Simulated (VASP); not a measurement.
# SiRu (Pm-3m) in VASP: notebook, part 2 of 2

VASP 6.6.1. Earlier steps stand in the parts before.

## (4) Single point, PBE

INCAR

```
PREC     = Accurate       # precision mode
ENCUT    = 350            # plane-wave cutoff, eV
EDIFF    = 1E-7           # SCF threshold, eV
ISMEAR   = 1              # smearing method
SIGMA    = 0.15           # smearing width, eV
LREAL    = False          # projectors in reciprocal space
LASPH    = True           # aspherical terms in the spheres
NELM     = 100            # most SCF steps
ALGO     = Normal         # electronic algorithm
ISIF     = 2              # what is computed and relaxed
LWAVE    = False          # write WAVECAR
LCHARG   = False          # write CHGCAR
GGA      = PE             # functional
NBANDS   = 16             # bands
ADDGRID  = False
```

KPOINTS

```
regular mesh
0
Gamma
  10 10 10
```

POSCAR

```
SiRu
1.0
    2.9161240700      0.0000000000      0.0000000000
    0.0000000000      2.9161240700      0.0000000000
    0.0000000000      0.0000000000      2.9161240700
Ru Si
1 1
Direct
    0.0000000000      0.0000000000      0.0000000000
    0.5000000000      0.5000000000      0.5000000000
```

Potentials or basis: VASP PAW PBE potentials, release 64 (Ru_pv, Si).

Run with:

```bash
> cat potpaw_PBE.64/Ru_pv/POTCAR potpaw_PBE.64/Si/POTCAR > POTCAR
> mpirun -np 1 vasp_std > vasp.out
```

OUTCAR:

```text
PREC = Accurate
   ENCUT = 350
   EDIFF = 1E-7
   ISMEAR = 1
   LREAL = False
   LASPH = True
   NELM = 100
   ISIF = 2
   GGA = PE

 Found     56 irreducible k-points:

 Following reciprocal coordinates:
            Coordinates               Weight
  0.000000  0.000000  0.000000      1.000000
  0.100000  0.000000  0.000000      6.000000
  0.200000  0.000000  0.000000      6.000000
  0.300000  0.000000  0.000000      6.000000
  0.400000  0.000000  0.000000      6.000000
  0.500000  0.000000  0.000000      3.000000
   k-points           NKPTS =     56   k-points in BZ     NKDIM =     56   number of bands    NBANDS=     16
   number of dos      NEDOS =    301   number of ions     NIONS =      2
   total plane-waves  NPLWV =   5832
   dimension x,y,z NGX =    18 NGY =   18 NGZ =   18
   dimension x,y,z NGXF=    36 NGYF=   36 NGZF=   36
   ions per type =               1   1
   NGX,Y,Z   is equivalent  to a cutoff of  10.26, 10.26, 10.26 a.u.
   NGXF,Y,Z  is equivalent  to a cutoff of  20.52, 20.52, 20.52 a.u.
 SYSTEM =  unknown system
   PREC   = accura    normal or accurate (medium, high low for compatibility)
   ISTART =      0    job   : 0-new  1-cont  2-samecut
   ICHARG =      2    charge: 1-file 2-atom 10-const
   ISPIN  =      1    spin polarized calculation?
   LNONCOLLINEAR =      F non collinear calculations
   LSORBIT =      F    spin-orbit coupling
[... 57 lines left out ...]
 fundamental gap:      0.2652664472
 Fermi energy:        13.3455140656

 k-point     1 :       0.0000    0.0000    0.0000
  band No.  band energies     occupation
      1     -29.4119      2.00000
      2     -29.4119      2.00000
      3     -29.4119      2.00000
      4       0.2330      2.00000
      5       8.3115      2.00000
      6       8.3115      2.00000
[... 91 lines left out ...]
      3     -29.3872      2.00000
      4       4.0046      2.00000
      5       5.1224      2.00000
      6       9.2988      2.00000
[... 8 lines left out ...]
     15      22.8800      0.00000
     16      24.0207      0.00000

 [... further k-points ...]

------------------------ aborting loop because EDIFF is reached ----------------------------------------

  FORCE on cell =-STRESS in cart. coord.  units (eV):
  Direction    XX          YY          ZZ          XY          YZ          ZX
  --------------------------------------------------------------------------------------
  -------------------------------------------------------------------------------------
  Total        0.7068086      0.7068086      0.7068086      0.0000000      0.0000000     -0.0000000
  in kB       45.6661514     45.6661514     45.6661514      0.0000000      0.0000000     -0.0000000
  external PRESSURE =      45.6661514 kB  Pullay stress =       0.0000000 kB

 VOLUME and BASIS-vectors are now :
 -----------------------------------------------------------------------------
  energy-cutoff  :      350.00
  volume of cell :       24.80
      direct lattice vectors                 reciprocal lattice vectors
     2.916124070  0.000000000  0.000000000     0.342920938  0.000000000  0.000000000
     0.000000000  2.916124070  0.000000000     0.000000000  0.342920938  0.000000000
     0.000000000  0.000000000  2.916124070     0.000000000  0.000000000  0.342920938

 POSITION                                       TOTAL-FORCE (eV/Angst)
 -----------------------------------------------------------------------------------
      0.00000      0.00000      0.00000         0.000000      0.000000      0.000000
      1.45806      1.45806      1.45806         0.000000      0.000000      0.000000
 -----------------------------------------------------------------------------------
    total drift:                                0.000000     -0.000000      0.000000

  FREE ENERGIE OF THE ION-ELECTRON SYSTEM (eV)
  ---------------------------------------------------
  free  energy   TOTEN  =       -15.9040114506 eV

  energy  without entropy=      -15.9030045355  energy(sigma->0) =      -15.90367581
```

OSZICAR:

```text
N       E                     dE             d eps       ncg     rms          rms(c)
DAV:   1     0.912294624441E+02    0.91229E+02   -0.80822E+03  1816   0.819E+02
DAV:   2    -0.151916707516E+02   -0.10642E+03   -0.10295E+03  2136   0.257E+02
DAV:   3    -0.166061713297E+02   -0.14145E+01   -0.14123E+01  2216   0.312E+01
DAV:   4    -0.166126321037E+02   -0.64608E-02   -0.64596E-02  2344   0.226E+00
DAV:   5    -0.166126949526E+02   -0.62849E-04   -0.62847E-04  2192   0.186E-01    0.169E+01
DAV:   6    -0.160193538351E+02    0.59334E+00   -0.28731E+00  1976   0.176E+01    0.410E+00
DAV:   7    -0.159210906793E+02    0.98263E-01   -0.28162E-01  1888   0.566E+00    0.381E+00
DAV:   8    -0.159040991729E+02    0.16992E-01   -0.38827E-02  1960   0.151E+00    0.357E-01
DAV:   9    -0.159040208213E+02    0.78352E-04   -0.49243E-04  2248   0.161E-01    0.262E-01
DAV:  10    -0.159040225952E+02   -0.17739E-05   -0.17002E-04  1976   0.138E-01    0.334E-02
DAV:  11    -0.159040125881E+02    0.10007E-04   -0.17506E-05  2032   0.460E-02    0.792E-03
DAV:  12    -0.159040117693E+02    0.81878E-06   -0.27298E-07  2240   0.446E-03    0.348E-03
DAV:  13    -0.159040114742E+02    0.29510E-06   -0.17523E-08  1208   0.102E-03    0.676E-04
DAV:  14    -0.159040114506E+02    0.23640E-07   -0.11056E-09  1096   0.267E-04
   1 F= -.15904011E+02 E0= -.15903676E+02  d E =-.100692E-02
```

stdout:

```text
POSCAR found type information on POSCAR RuSi
 POSCAR found :  2 types and       2 ions
 scaLAPACK will be used
 LDA part: xc-table for (Slater+PW92), standard interpolation
 POSCAR, INCAR and KPOINTS ok, starting setup
 FFT: planning ... GRIDC
 FFT: planning ... GRID_SOFT
 FFT: planning ... GRID
 WAVECAR not read
 entering main loop
```

The run converged, but some of its settings lie outside the range that counts as converged, so its numbers aren't taken as properties of the crystal.

What came out:

* Free energy: -15.9040 eV
* Pressure: 4.6 GPa
* Band gap on the k mesh: none (metal or under the smearing width)

## (5) Single point, PBE

Changes to INCAR since step 4:

```diff
@@ -1,3 +1,3 @@
 PREC     = Accurate       # precision mode
-ENCUT    = 350            # plane-wave cutoff, eV
+ENCUT    = 250            # plane-wave cutoff, eV
 EDIFF    = 1E-7           # SCF threshold, eV
```

KPOINTS

```
regular mesh
0
Gamma
  12 12 12
```

POSCAR is that of step 4.

Run with:

```bash
> cat potpaw_PBE.64/Ru_pv/POTCAR potpaw_PBE.64/Si/POTCAR > POTCAR
> mpirun -np 1 vasp_std > vasp.out
```

These settings aren't checked as converged: the numbers below hold their error.

What came out:

```
Free energy            : -15.8545 eV
Band gap on the k mesh : none (metal or under the smearing width)
```

Caveat: the cutoff is under 1.25 times the usual one of these potentials, so pressure, stress and relaxed cells hold a basis-set (Pulay) error.

## (6) Single point, PBE

Changes to INCAR since step 5:

```diff
@@ -1,3 +1,3 @@
 PREC     = Accurate       # precision mode
-ENCUT    = 250            # plane-wave cutoff, eV
+ENCUT    = 400            # plane-wave cutoff, eV
 EDIFF    = 1E-7           # SCF threshold, eV
```

KPOINTS

```
regular mesh
0
Gamma
  10 10 10
```

POSCAR is that of step 5.

Potentials or basis: VASP PAW PBE potentials, release 64 (Ru_pv, Si).

Run with:

```bash
> cat potpaw_PBE.64/Ru_pv/POTCAR potpaw_PBE.64/Si/POTCAR > POTCAR
> mpirun -np 1 vasp_std > vasp.out
```

The run converged, but some of its settings lie outside the range that counts as converged, so its numbers aren't taken as properties of the crystal.

Results:

```yaml
Free_energy: -15.9079 eV
Pressure: 5.1 GPa
Band_gap_on_the_k_mesh: none (metal or under the smearing width)
```
